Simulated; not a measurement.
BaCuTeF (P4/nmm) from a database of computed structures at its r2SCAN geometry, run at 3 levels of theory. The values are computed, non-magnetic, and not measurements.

The PBE+SOC input:
```yaml
crystal:
  lattice:
    - [4.4188832266, 0.0, 0.0]
    - [0.0, 4.4188832266, 0.0]
    - [0.0, 0.0, 9.4287636455]
  atoms:
    - { symbol: Ba, position: [0.0, 0.5, 0.6567110076] }
    - { symbol: Ba, position: [0.5, 0.0, 0.3432889924] }
    - { symbol: Cu, position: [0.0, 0.0, 0.0] }
    - { symbol: Cu, position: [0.5, 0.5, 0.0] }
    - { symbol: Te, position: [0.5, 0.0, 0.8402409044] }
    - { symbol: Te, position: [0.0, 0.5, 0.1597590956] }
    - { symbol: F, position: [0.5, 0.5, 0.5] }
    - { symbol: F, position: [0.0, 0.0, 0.5] }
kpoints:
  mp_grid: { grid: [6, 6, 4] }
  band_path:
    path:
      - [0.0, 0.0, 0.0]
      - [0.0, 0.5, 0.0]
      - [0.5, 0.5, 0.0]
      - [0.0, 0.0, 0.5]
      - [0.0, 0.5, 0.5]
      - [0.5, 0.5, 0.5]
    npoints: 1
hamiltonian:
  xc: pbe
scf:
  occupations: { method: fermi_dirac, width: 0.02 }
  n_extra_bands: 12
magnetization:
  noncollinear: true
  spin_orbit: true
output:
  forces: true
  stress: true
  eigenvalues: true
```

Main results, then, where recorded, the levels near the gap in eV from the Fermi energy (columns number the bands from 0), one row a point of the path (Γ, X, M, Z, R, A):
```
Crystal: 8 atoms, lattice volume = 184.111 Å³
Symmetry: 16 space group operations + 16 with time reversal
Magnetic group: BNS 129.412 (UNI 1072)
```
```
Basis set: ecut = 420 eV, 3639 PW (Γ)
Bands: 116, of which v1, the nominal top of the filled ones, is band 104 counted from 1 (103 counted from 0)
k-points: 30 of 144
Free energy (F): -40751.644745 eV
Fermi energy:    10.728322 eV
--- Forces (eV/Å), atoms counted from 1 ---
  atom   1  Ba      0.00000      0.00000      0.12587
  atom   2  Ba      0.00000      0.00000    -0.12587
  atom   3  Cu      0.00000      0.00000      0.00000
  atom   4  Cu      0.00000      0.00000      0.00000
  atom   5  Te      0.00000      0.00000    -0.13117
  atom   6  Te      0.00000      0.00000      0.13117
  atom   7  F       0.00000      0.00000      0.00000
  atom   8  F       0.00000      0.00000      0.00000
--- Stress (GPa, compression-positive) ---
        1.067319       0.000000       0.000000
        0.000000       1.067319       0.000000
        0.000000       0.000000       1.076403
  P = ⅓ Tr σ = 1.0703 GPa (10.703 kbar)
```
```tsv
band_94	band_95	band_96	band_97	band_98	band_99	band_100	band_101	band_102	band_103	band_104	band_105	band_106	band_107	band_108	band_109
-2.248	-2.248	-2.157	-2.157	-1.256	-1.256	-0.669	-0.669	-0.403	-0.403	0.384	0.384	1.291	1.291	1.375	1.375
-2.710	-2.710	-1.518	-1.518	-1.518	-1.518	-1.262	-1.262	-1.262	-1.262	1.410	1.410	1.410	1.410	2.011	2.011
-2.651	-2.651	-2.499	-2.499	-2.499	-2.499	-2.095	-2.095	-2.095	-2.095	1.777	1.777	1.777	1.777	2.389	2.389
-2.250	-2.250	-2.154	-2.154	-1.349	-1.349	-0.709	-0.709	-0.420	-0.420	0.577	0.577	1.015	1.015	1.488	1.488
-2.712	-2.712	-1.467	-1.467	-1.467	-1.467	-1.246	-1.246	-1.246	-1.246	1.508	1.508	1.508	1.508	2.104	2.104
-2.651	-2.651	-2.502	-2.502	-2.502	-2.502	-2.095	-2.095	-2.095	-2.095	2.230	2.230	2.230	2.230	2.432	2.432
```

With PBE+SOC the gap is 0.79 eV and direct, at Γ.

Problem. Another run on the same cell gave
```
Basis set: ecut = 500 eV, 4631 PW (Γ)
Bands: 58, of which v1, the nominal top of the filled ones, is band 52 counted from 1 (51 counted from 0)
k-points: 30 of 144
Free energy (F): -40811.872168 eV
Fermi energy:    10.020941 eV
--- Forces (eV/Å), atoms counted from 1 ---
  atom   1  Ba      0.00000      0.00000    -0.00047
  atom   2  Ba      0.00000      0.00000      0.00047
  atom   3  Cu      0.00000      0.00000      0.00000
  atom   4  Cu      0.00000      0.00000      0.00000
  atom   5  Te      0.00000      0.00000    -0.00267
  atom   6  Te      0.00000      0.00000      0.00267
  atom   7  F       0.00000      0.00000      0.00000
  atom   8  F       0.00000      0.00000      0.00000
--- Stress (GPa, compression-positive) ---
        0.013375       0.000000       0.000000
        0.000000       0.013375       0.000000
        0.000000       0.000000       0.000259
  P = ⅓ Tr σ = 0.0090 GPa (0.090 kbar)
```
```tsv
band_47	band_48	band_49	band_50	band_51	band_52	band_53	band_54
-1.686	-1.668	-0.617	0.000	0.000	1.230	2.229	2.411
-2.189	-0.928	-0.928	-0.715	-0.715	2.347	2.347	2.863
-2.083	-1.934	-1.934	-1.530	-1.530	2.660	2.660	3.312
-1.684	-1.668	-0.707	-0.015	-0.015	1.424	1.892	2.390
-2.193	-0.876	-0.876	-0.707	-0.707	2.451	2.451	2.997
-2.083	-1.937	-1.937	-1.530	-1.530	3.173	3.173	3.343
```
Which level of theory gave it?

Solution. It is r2SCAN, on 6×6×4; the blocks that differ from the first input, but for the band path:
```yaml
hamiltonian:
  xc: r2scan
scf:
  occupations: { method: fixed }
  n_extra_bands: 6
```
(magnetization left out)
With r2SCAN the gap is 1.23 eV and direct, at Γ. The mean stress is close to zero (0.01 GPa).

HSE06. Against the first input these blocks differ (the band path and keys that only write files left aside):
```yaml
kpoints:
  mp_grid: { grid: [4, 4, 2] }
hamiltonian:
  xc: hse06
scf:
  occupations: { method: fixed }
  n_extra_bands: 6
```
(magnetization left out)

```
Basis set: ecut = 420 eV, 3639 PW (Γ)
Bands: 58, of which v1, the nominal top of the filled ones, is band 52 counted from 1 (51 counted from 0)
k-points: 12 of 32
Exchange kernel: α = 0.2500, screened, ω = 0.2079 Å⁻¹, Wigner–Seitz truncation, v(0) = 1042.3662 eV·Å³, q-mesh 4×4×2
hybrid outer 1: dexx = +4.998e-2 eV, tail = 3.01e-4 eV
hybrid outer 2: dexx = +2.295e-6 eV, tail = 1.38e-7 eV, Δε = 5.26e-3 eV, ΔF = 4.30e-3 eV/Å
hybrid outer 3: dexx = +2.086e-9 eV, tail = 1.38e-9 eV, Δε = 2.25e-4 eV, ΔF = 1.12e-4 eV/Å
Free energy (F): -40753.202305 eV
Fermi energy:    9.507992 eV
--- Forces (eV/Å), atoms counted from 1 ---
  atom   1  Ba      0.00000      0.00000      0.00256
  atom   2  Ba      0.00000      0.00000    -0.00256
  atom   3  Cu      0.00000      0.00000      0.00000
  atom   4  Cu      0.00000      0.00000      0.00000
  atom   5  Te      0.00000      0.00000    -0.18652
  atom   6  Te      0.00000      0.00000      0.18652
  atom   7  F       0.00000      0.00000      0.00000
  atom   8  F       0.00000      0.00000      0.00000
--- Stress (GPa, compression-positive) ---
        0.715102       0.000000       0.000000
        0.000000       0.715102       0.000000
        0.000000       0.000000       0.733828
  P = ⅓ Tr σ = 0.7213 GPa (7.213 kbar)
```
```tsv
band_47	band_48	band_49	band_50	band_51	band_52	band_53	band_54
-2.082	-2.082	-0.599	0.000	0.000	1.950	2.763	2.951
-3.032	-1.097	-1.097	-0.839	-0.839	3.032	3.032	3.537
-2.811	-2.478	-2.478	-2.268	-2.268	3.253	3.253	4.082
-2.075	-2.075	-0.756	-0.017	-0.017	2.197	2.504	2.945
-3.037	-1.035	-1.035	-0.831	-0.831	3.144	3.144	3.646
-2.796	-2.482	-2.482	-2.268	-2.268	3.739	3.739	4.108
```

The HSE06 gap is direct at Γ: 1.95 eV. With the atoms held, the mean pressure is +0.7 GPa (compression positive). (The program warns that its thresholds are loose for a hybrid's stress.)

The hybrids run on coarser meshes, which limits their stresses and small splittings of levels.

Totals of different functionals, or with and without spin-orbit coupling, can't be compared.

Only the levels marked +SOC include spin-orbit coupling.

Timing: 6 timed runs behind this (inputs of 8 atoms) took 18 s to 2.5 min of wall time each (median 78 s), on 4 threads of Arm Neoverse V1. Of these: PBE band structure, 18 s; r2SCAN single point, 21 s; PBE relaxation, 59 s; r2SCAN relaxation, 98 s; HSE06 single point, 2.5 min. Launch command: `dft run input.yaml --threads 4 --pin off --max-ram 5529MiB --backend cpu --events-out ev --progress --plain --runs-dir out`. The times give a sense of scale, and aren't a controlled comparison. The hosts were shared, so the times are rough. The program was a development build.
